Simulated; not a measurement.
**Run times of several calculations on Li8PbO6**

Cell: 15 atoms, space group R-3, a = 6.114 Å, b = 6.114 Å, c = 6.114 Å, α = 53.91°, β = 53.91°, γ = 53.91°.

All runs are DFT with the program on 1 thread of Arm Neoverse V2 (aarch64; 8 cores open to the job, memory cap 3.0 GiB, no GPU), a shared host.

(1) Rank the runs by wall time, shortest first.
A. dielectric tensor by linear response, PBE, 420 eV, 4×4×4 k-points, fixed occupations
B. relaxation of the ions, PBE, 420 eV, 4×4×4 k-points, smearing 0.02 eV
C. core holes on 4 sites, PBE, 420 eV, 4×4×2 k-points, fixed occupations, 30 atoms

Answers

(1) B (23 s, 0.52 GiB), A (2.9 min, 1.2 GiB), C (12 min, 1.3 GiB).
